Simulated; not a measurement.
# Straining BaAu₂

These are results of DFT r2SCAN, scalar-relativistic, plane waves, PAW, not measurements. (500 eV cutoff, 12×12×12 k-mesh, Gaussian smearing of 0.10 eV, no spin polarisation)

The relaxed crystal:

```
CELL_PARAMETERS angstrom
4.83778 0.00000 0.00000
-2.41889 4.18964 0.00000
0.00000 0.00000 4.20172
ATOMIC_POSITIONS crystal
Ba 0.00000 0.00000 0.00000
Au 0.33333 0.66667 0.50000
Au 0.66667 0.33333 0.50000
```

Deformation: all cell vectors scaled alike, the atoms relaxed, all within the symmetry that the strain leaves. Energies are extrapolated to zero smearing.

Spin–orbit coupling is left out, which can shift energies with elements as heavy as these.

(1) Give the structure at +2.0 %.

Answers

(1)
```
CELL_PARAMETERS angstrom
4.93454 0.00000 0.00000
-2.46727 4.27343 0.00000
0.00000 0.00000 4.28576
ATOMIC_POSITIONS crystal
Ba 0.00000 0.00000 0.00000
Au 0.33333 0.66667 0.50000
Au 0.66667 0.33333 0.50000
```
Space group P6/mmm (191), 16.5 meV/atom over the relaxed crystal.

Cost: 7 runs of about 9.9 core-minutes in all, on Arm Neoverse N1 (shared hosts).